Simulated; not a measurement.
SnSb (Stistaite): relaxation of cell and atoms with PBEsol+D4

SnSb (Stistaite):

```
CELL_PARAMETERS angstrom
2.15341 1.24327 3.57375
-2.15341 1.24327 3.57375
0.00000 -2.48655 3.57375
ATOMIC_POSITIONS crystal
Sb 0.50000 0.50000 0.50000
Sn 0.00000 0.00000 0.00000
```

```
Program             : unnamed code
Task                : relaxation of cell and atoms
Functional          : PBEsol
Dispersion          : D4
Potentials or basis : built-in PAW
Cutoff              : 420 eV (not typed: the program's choice for these potentials)
k mesh              : 8 × 8 × 8
Occupations         : fermi-dirac, width 0.05 eV
Spin                : no spin polarisation
```

The relaxed volume is 27.49 Å³/atom. The relaxed cell is a = 4.268 Å, b = 4.268 Å, c = 4.268 Å, α = 60.00°, β = 60.00°, γ = 60.00° and the space group after relaxing (to 0.05 Å) is Fm-3m (No. 225). The energy gained by relaxing is 10.6 meV/atom. The ionic steps are 5 and the pressure after relaxing is 0.0 GPa.

Step by step:
```
step  energy change (eV)  largest force (eV/Å)  volume (Å³)
   1              0.0000                0.0000        57.41
   2             -0.0137                0.0000        53.51
   3             -0.0216                0.0000        55.12
   4             -0.0217                0.0000        54.98
   5             -0.0211                0.0000        54.98
```

Final structure:
```xyz
2
Lattice="2.1341 1.2321 3.4851 -2.1341 1.2321 3.4851 0.0000 -2.4643 3.4851" Properties=species:S:1:pos:R:3 pbc="T T T"
Sb    0.0000    0.0000    5.2276
Sn    0.0000    0.0000    0.0000
```

Run time: 11 s on 2 threads of Intel(R) Xeon(R) Processor @ 2.70GHz (shared host), peak memory 0.42 GiB.

Caveat: the plane-wave basis is chosen anew once the cell has moved, so the energies of steps on either side of that aren't comparable; the PAW data sets come from PBE, with cores solved anew for the run's functional, which leaves a small shift of forces and pressure. The run has no spin-orbit coupling, so splittings on Sb are missing.
